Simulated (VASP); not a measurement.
Crystal: ScTe.

```xyz
8
Lattice="4.0969 0.0000 0.0000 -2.0484 3.5480 0.0000 0.0000 0.0000 13.6020" Properties=species:S:1:pos:R:3 pbc="T T T"
Te    0.0000    0.0000    6.8010
Te    0.0000    0.0000    0.0000
Te    2.0485    1.1827   10.2015
Te    0.0000    2.3653    3.4005
Sc    2.0485    1.1827    5.1919
Sc    0.0000    2.3653   11.9929
Sc    2.0485    1.1827    1.6091
Sc    0.0000    2.3653    8.4101
```

* Program: VASP 6.6.1
* Task: single point
* Functional: PBE
* Potentials or basis: VASP PAW PBE potentials, release 64 (Te, Sc_sv)
* Cutoff: 520 eV
* k mesh: 8 × 8 × 2
* Occupations: fermi-dirac, width 0.05 eV
* Spin: no spin polarisation

On this cell: pressure 2.3 GPa; largest force 0.036 eV/Å; band gap on the k mesh none (metal or under the smearing width).

The same run follows on a disturbed copy (atoms moved at random, drawn with an rms of 0.05 Å):

```
Te Sc
1.0
     4.09690    0.00000    0.00000
    -2.04845    3.54802    0.00000
     0.00000    0.00000   13.60200
Te Sc
4 4
Direct
  0.99496 0.00671 0.50231
  0.99623 0.99984 0.00384
  0.65703 0.32219 0.75456
  0.33213 0.66071 0.25251
  0.66449 0.32768 0.38031
  0.33509 0.67188 0.88448
  0.65360 0.33313 0.11739
  0.32218 0.65465 0.61804
```

Task: What does the disturbed cell give?

Result: The energy (extrapolated to zero smearing) moves by +7.0 meV/atom; pressure 2.5 GPa; largest force 0.580 eV/Å; band gap on the k mesh none (metal or under the smearing width).

Forces in eV/Å, atoms in the order of the input:
```
Te   0.207 -0.482 -0.248
Te  -0.121  0.051 -0.273
Te   0.016  0.175 -0.268
Te  -0.154  0.067 -0.214
Sc  -0.127  0.164  0.248
Sc  -0.054 -0.225  0.063
Sc   0.282 -0.053  0.339
Sc  -0.049  0.302  0.353
```

Stress tensor (GPa, compression positive):
```
2.23 0.00 0.08
0.00 2.49 0.07
0.08 0.07 2.67
```

Timing: of two timed runs behind this (PBE single point; inputs of 8 atoms), the shorter took 9.4 min of wall time and the longer 26 min, on one MPI rank of AMD EPYC 7R43 (Zen 3). Launch command: `mpirun -np 1 vasp_std > vasp.out`. The hosts were shared, so the times are rough.
